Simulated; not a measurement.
## H in Ca

Theory: DFT PBE, scalar-relativistic, plane waves, PAW.

Plane waves to 420 eV, a k mesh through Γ of 12×12×12 on the computed 1-atom cell and Gaussian smearing (0.10 eV); no spin polarisation for the host; each changed cell takes a mesh and smearing chosen by its own gap and starts from the host's moments or customary ones, or runs without spin. Cells and atoms are relaxed to the nearest stationary point that keeps the symmetry of their start (forces under 0.02 to 0.04 eV/Å, stress under 0.1 to 0.2 GPa); energies are at zero smearing, without zero-point or thermal terms.

Relaxed host (gap on the mesh 0 eV):

```
CELL_PARAMETERS angstrom
-1.95897 1.95915 2.75119
1.95897 -1.95915 2.75119
1.95897 1.95915 -2.75119
ATOMIC_POSITIONS crystal
Ca 0.50000 0.50000 0.00000
```

Cases: (1) 1 H in a 1×1×1 repeat of the cell, at (0.000 0.000 0.000) in fractions of that repeat, 2.75 Å from the nearest atom of the relaxed host; (2) 2 H in a 1×1×1 repeat of the cell, at (0.250 0.750 0.500), (0.750 0.250 0.500) in fractions of that repeat, 2.39 Å from the nearest atom of the relaxed host; (3) 1 H in a 2×2×2 repeat of the cell, at (0.000 0.000 0.000) in fractions of that repeat, 2.75 Å from the nearest atom of the relaxed host; (4) 1 H in a 2×2×2 repeat of the cell, at (0.125 0.375 0.250) in fractions of that repeat, 2.39 Å from the nearest atom of the relaxed host.

Problem. Give the energy per H taken from half an H2 molecule (negative: uptake is favourable), the swelling and the final surroundings.

Solution.
```
case formula energy per H (eV)  ΔV (%) principal strains (%) nearest host atoms of the first H  gap (eV)
   1      CaH              -0.37   -19.3         -6.7 -7.0 -7.0                 6 (Ca) from 2.57 Å         0
   2     CaH2              -0.81    -5.1         -1.3 -2.0 -2.0                 4 (Ca) from 2.35 Å      0.22
   3     Ca8H              -0.54    -3.5         -1.0 -1.3 -1.3                 6 (Ca) from 2.68 Å         0
   4     Ca8H              -0.69    +0.2           +0.2 0.0 0.0                 4 (Ca) from 2.28 Å         0
```

Each ion keeps what symmetry its start has, so a lower place off a symmetric site can be missed, above all for H.

Relaxed structure of case 2, the lowest per ion:

```
Ca H
1.0
    -1.92071    1.92073    2.71636
     1.92071   -1.92073    2.71636
     1.92071    1.92073   -2.71636
Ca H
1 2
Direct
  0.50000 0.50000 0.00000
  0.25000 0.75000 0.50000
  0.75000 0.25000 0.50000
```

Cost: 5 runs of about 5.8 core-minutes in all, on Arm Neoverse V2 (shared hosts).